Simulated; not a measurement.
Here is a calculation.

File input.yaml:

```yaml
crystal:
  lattice:
    - [3.8153823525, 0.0, 0.0]
    - [-1.9076911762, 3.3042180424, 0.0]
    - [0.0, 0.0, 6.6061161862]
  atoms:
    - { symbol: Hf, position: [0.3333333333, 0.6666666667, 0.02986153] }
    - { symbol: Te, position: [0.0, 0.0, 0.74742521] }
    - { symbol: S, position: [0.6666666667, 0.3333333333, 0.22271426] }
kpoints:
  mp_grid: { grid: [8, 8, 4] }
scf:
  occupations: { method: fermi_dirac, width: 0.05 }
hamiltonian:
  xc: pbesol
  pseudopotentials: { kind: all_electron, lapw: { basis_error: 0.001 } }
output:
  forces: true
  stress: true
  eigenvalues: true
  populations: true
```

Potentials or basis: all-electron LAPW, scalar-relativistic.

Command:

```console
$ dft run input.yaml --threads 2 --pin off --max-ram 8192MiB --backend cpu --events-out ev --progress --plain --runs-dir out
```

Problem. What does it give for the largest force?

Solution. 0.134 eV/Å.

Problem. What does it give for the Loewdin charges?

Solution. Hf +0.58; Te -0.11; S -0.32 e.

Problem. Predict the band gap on the k mesh.

Solution. None (metal or under the smearing width).

Problem. Predict the pressure.

Solution. -1.9 GPa.

Forces in eV/Å, atoms in the order of the input:
```
Hf   0.000  0.000  0.134
Te   0.000  0.000 -0.064
S    0.000  0.000 -0.070
```

Caveat: this functional lacks dispersion, which binds the layers, so the pressure and a relaxed spacing across them are unreliable. Spin-orbit coupling is left out, which matters for the levels of Hf, Te.

Timing: the PBEsol single point behind this (3 atoms in its input) took 28 s (wall time) on 2 threads of Arm Neoverse V1, with a peak memory of 0.47 GiB. The host was shared, so the time is rough. The program was a development build.
